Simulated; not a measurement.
## Charge transition levels of the Cu on the Ga site in GaN, term by term

All numbers below come from an electronic-structure code, DFT PBE, scalar-relativistic, plane waves, PAW. Settings: 420 eV cutoff, 2×2×2 k-mesh, shifted by half a step, Gaussian smearing of 0.01 eV, collinear spin.

Host crystal, relaxed:

```cif
data_structure
_symmetry_space_group_name_H-M 'P 1'
_symmetry_Int_Tables_number 1
_cell_length_a 3.2184
_cell_length_b 3.2184
_cell_length_c 5.2432
_cell_angle_alpha 90.000
_cell_angle_beta 90.000
_cell_angle_gamma 120.000
_cell_volume 47.03
loop_
_atom_site_label
_atom_site_type_symbol
_atom_site_fract_x
_atom_site_fract_y
_atom_site_fract_z
_atom_site_occupancy
Ga1 Ga 0.66667 0.33333 0.49913 1
Ga2 Ga 0.33333 0.66667 0.99913 1
N1 N 0.66667 0.33333 0.87587 1
N2 N 0.33333 0.66667 0.37587 1
```

The Cu on the Ga site was set at (0.667, 0.333, 0.499) of the host cell, in a supercell of 48 sites (564 Å³), relaxed at fixed cell in each charge q. The host's Kohn–Sham gap is 1.71 eV and its static dielectric constant 10.9 (mean). For each charge: the supercell's free energy over the neutral one with q electrons exchanged at the valence band top, F(q) − F(0) + qE_v; the image-charge term; and the term that aligns the potential far from the defect with the host's.

```csv
q,F(q) − F(0) + qE_v (eV),image charge (eV),alignment (eV)
+1,-0.203,0.227,-0.089
0,0.000,0.000,0.000
-1,0.628,0.227,-0.019
```

Question: Add the terms and find the levels between neighbouring charges, ε(q/q′) = [A(q′) − A(q)]/(q − q′), with and without the two corrections.

Answer: A(q): -0.065 eV for +1, 0.000 eV for 0, 0.836 eV for -1.
```
 level corrected (eV over E_v) uncorrected (eV)
(+1/0)                     0.07              0.20
(0/-1)                     0.84              0.63
```

As a check, a point charge in a simple cubic cell of this volume has q²αe²/(2εL) = 0.227 q² eV (e² = 14.40 eV Å, α = 2.837, L = 8.26 Å); the shape of the real cell and the anisotropy of ε can change it somewhat. The term grows as q², so it pushes donor levels down and acceptor levels up.

Question: Which of these charges is lowest with the Fermi level at the valence band top, at mid-gap and at the conduction band bottom?

Answer: The line A(q) + qE_F that lies lowest gives the charge: +1 at E_F = 0.00 eV, -1 at E_F = 0.86 eV, -1 at E_F = 1.71 eV. Charges beyond those computed could lie lower near the band edges.

Question: The neutral defect forms at 4.07 eV with atoms taken from and returned to the elements. What are the formation energies at those three Fermi levels, and what share of sites would hold the defect at 1200 K with E_F at mid-gap, if the host still stood at that temperature?

Answer: E_f = E_f(0) + A(q) + qE_F = 4.00, 4.05, 3.19 eV. In the dilute limit the share is exp(−E_f/k_BT) = exp(−4.049/0.1034) = 9.9×10⁻¹⁸, leaving out degeneracy and vibrational entropy. Both elements stand at their elemental potentials, a limit that the host or competing compounds often put out of reach. The small cell and the narrow Kohn–Sham gap leave errors of tenths of an eV or more, which change the share by orders of magnitude.

Time and hardware: 7 of the runs behind this took 4 s to 4.9 min of wall time each (median 28 s), on 1 to 4 threads of Arm Neoverse V1 (where recorded). Of these: PBE single point, 13 s on 4 threads; PBE relaxation (3 runs), 2.9 to 4.9 min each on 4 threads. Launch command of the longest: `dft run input.yaml --threads 4 --pin off --max-ram 6144MiB --backend cpu --events-out ev --progress --plain --runs-dir out`. This isn't a like-for-like benchmark. Some machines were shared with other jobs. The program was a development build.
